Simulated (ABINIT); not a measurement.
MnPt: Hubbard U by linear response with PBEsol+U

Crystal: MnPt.

```
Mn Pt
1.0
     2.83000    0.00000    0.00000
     0.00000    2.83000    0.00000
     0.00000    0.00000    3.66000
Mn Pt
1 1
Direct
  0.00000 0.00000 0.00000
  0.50000 0.50000 0.50000
```

| Property | Result |
| --- | --- |
| Program | ABINIT 10.8.3 (patched build) |
| Task | Hubbard U by linear response |
| Functional | PBEsol |
| Potentials or basis | JTH PAW PBE v2.0 |
| Cutoff | 599 eV |
| k mesh | 4 × 4 × 4 |
| Occupations | methfessel-paxton, width 0.136 eV |
| Spin | collinear spin, ferromagnetic start |
| Starting moments | [4.0, 0.0] μB |
| Hubbard terms | Mn d U = 0 eV |
| Double counting (usepawu) | 1 |
| Occupation projector (dmatpuopt) | 3 |
| Perturbed atom | 1 |
| Perturbed element | Mn |
| Parameter computed | U |
| Potential shifts (eV) | [-0.15, -0.05, 0.05, 0.15] |
| Fine-grid cutoff | 1197.3 eV |

The band gap on the k mesh is none (metal or under the smearing width) and the net moment is 4.14 μB per cell. The site moments are Mn +3.54; Pt +0.43 μB and the hubbard U from linear response is 6.31 eV.

Eigenvalues of the final occupation matrices:
| site | spin | trace | eigenvalues |
| --- | --- | --- | --- |
| atom 1 | 1 | 4.09 | 0.80 0.80 0.81 0.85 0.85 |
| atom 1 | 2 | 0.58 | 0.04 0.07 0.11 0.18 0.18 |

It took 5.6 min on 1 thread of Arm Neoverse V1 (shared host), peak memory 0.14 GiB.

Caveat: the k mesh is coarse (spacing up to 0.56 Å⁻¹), so the values aren't converged; the shifted atom has its images in every cell, so this scalar value isn't converged in cell size and belongs to these projectors alone; the U is typed as a test and isn't derived for this compound. The run has no spin-orbit coupling, so splittings on Pt are missing.
